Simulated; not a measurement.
What is wrong with this input? (Ni₃Sn)

Someone meant to compute Ni₃Sn with PBE, plane waves and PAW and wrote this input.

```yaml
crystal:
  lattice:
    - [4.22470335, 0.0, 0.0]
    - [0.0, 5.27822197, 0.0]
    - [0.0, 0.0, 4.4973683]
  atoms:
    - { symbol: Ni, position: [0.5, 0.74814595, 0.83104506] }
    - { symbol: Ni, position: [0.5, 0.25185405, 0.83104506] }
    - { symbol: Ni, position: [0.0, 0.75185405, 0.16895494] }
    - { symbol: Ni, position: [0.0, 0.24814595, 0.16895494] }
    - { symbol: Ni, position: [0.0, 0.5, 0.69570259] }
    - { symbol: Ni, position: [0.5, 0.0, 0.30429741] }
    - { symbol: Sn, position: [0.5, 0.5, 0.32969023] }
    - { symbol: Sn, position: [0.0, 0.0, 0.67030977] }
basis:
  ecutwfc: 420
kpoints:
  mp_grid: { grid: [8, 8, 8] }
hamiltonian:
  xc: pbe
  hubbard: { sites: [{ species: Fe, l: d, u_eff: 4.0 }] }
scf:
  occupations: { method: gaussian, width: 0.1 }
output:
  forces: true
  stress: true
  eigenvalues: true
```

Command:

```bash
dft run input.yaml --threads 2 --pin off --max-ram 5120MiB --backend cpu --events-out ev --progress --plain --runs-dir out
```

From the log:

```text
Error: inconsistent input (hamiltonian.hubbard.sites[].species, crystal.atoms): hamiltonian.hubbard: Fe is not a species of this cell
```

Task: Which fault does the input hold?
A. Too few SCF iterations allowed
B. An SCF threshold too tight for the iterations allowed
C. A Hubbard U on a species that isn't in the cell
D. One k-point for a metal
E. A total moment locked at a wrong value

Result: C. The entry names no atom of the cell. The cure is the entry removed.

Fix:

```diff
 hamiltonian:
-  hubbard: { sites: [{ species: Fe, l: d, u_eff: 4.0 }] }
```

With the mended input the run converges and gives a largest force of 0.035 eV/Å, no gap.

Time of the mended run: 43 s on 2 threads of Intel(R) Xeon(R) Processor @ 2.70GHz (shared host), peak memory 0.95 GiB.